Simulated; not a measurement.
## TaRu: equation of state with LDA

Crystal: TaRu.

```
Ta Ru
1.0
     1.65412   -2.34161    0.00000
     1.65412    2.34161    0.00000
     0.00000    0.00000    4.16242
Ta Ru
1 1
Direct
  0.50000 0.50000 0.50000
  0.00000 0.00000 0.00000
```

The cell comes from a database or a generator and needn't be the stable form of this composition.

```json
{"Program": "unnamed code", "Task": "equation of state", "Functional": "LDA", "Potentials or basis": "built-in PAW", "Cutoff": "420 eV", "Density cutoff": "1680 eV", "k mesh": "10 × 10 × 7", "Occupations": "fermi-dirac, width 0.05 eV", "Spin": "no spin polarisation"}
```

* Equilibrium volume: 15.23 Å³/atom
* Bulk modulus at fixed shape and positions: 278 GPa
* Pressure derivative of the bulk modulus: 4.4

Energy against volume, from the lowest point:
```tsv
volume (Å³/atom)	energy (meV/atom)
15.155	0.00
15.477	3.10
15.800	17.06
16.122	40.71
16.445	73.01
16.767	113.02
17.090	159.92
```

All runs of the series together: 17 s on 2 threads of Arm Neoverse V1 (shared host).

Caveat: the cell was scaled at fixed shape and fractional positions, which overstates the stiffness of a crystal with free parameters, most of all of layers and chains. Spin-orbit coupling is left out, which matters for the levels of Ta.
